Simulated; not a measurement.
**Which functional gave which column?**

KCl in space group Fm-3m was relaxed by PAW and its Kohn-Sham band edges (generalised Kohn-Sham for r²SCAN; the gap between refined extrema, the direct gap on the fine mesh) computed by all-electron LAPW, scalar-relativistic, once under each of LDA, PBEsol, r²SCAN.

```json
{"quantity": "volume (Å³/atom)", "A": "31.15", "B": "28.08", "C": "30.41"}
{"quantity": "cell", "A": "a = 6.293 Å", "B": "a = 6.079 Å", "C": "a = 6.243 Å"}
{"quantity": "gap", "A": "5.83 eV", "B": "5.11 eV", "C": "5.10 eV"}
{"quantity": "least direct gap", "A": "5.83 eV", "B": "5.11 eV", "C": "5.10 eV"}
{"quantity": "electron conductivity mass", "A": "0.448 mₑ", "B": "0.411 mₑ", "C": "0.435 mₑ"}
{"quantity": "ε∞ without local fields (PAW)", "A": "2.43", "B": "2.82", "C": "2.64"}
```

Which column belongs to which functional?

A is r²SCAN, B is LDA, C is PBEsol. The volumes rise from LDA over PBEsol to r²SCAN here. LDA's overbinding makes it the smallest as a rule; the order of the other two is common but has exceptions.

Settings: (A) k mesh 6×6×6, fixed occupations, basis error target 1 meV/atom. (B) k mesh 6×6×6, fixed occupations, basis error target 1 meV/atom. (C) k mesh 8×8×8, fixed occupations, basis error target 1 meV/atom.

Limits of these numbers: semilocal gaps are low, and light masses and ε∞ follow the gap.

Timing: 9 timed runs behind this (inputs of 2 atoms) took 2.2 to 62 s of wall time each (median 20 s), on one thread of various Arm Neoverse and Intel Xeon processors. Of these: LDA band structure (2 runs), 14 to 20 s each; PBEsol band structure (2 runs), 31 to 55 s each; r2SCAN band structure (2 runs), 45 to 62 s each. Each time covers all that its run computed. The hosts were shared with other jobs. The program was a development build.
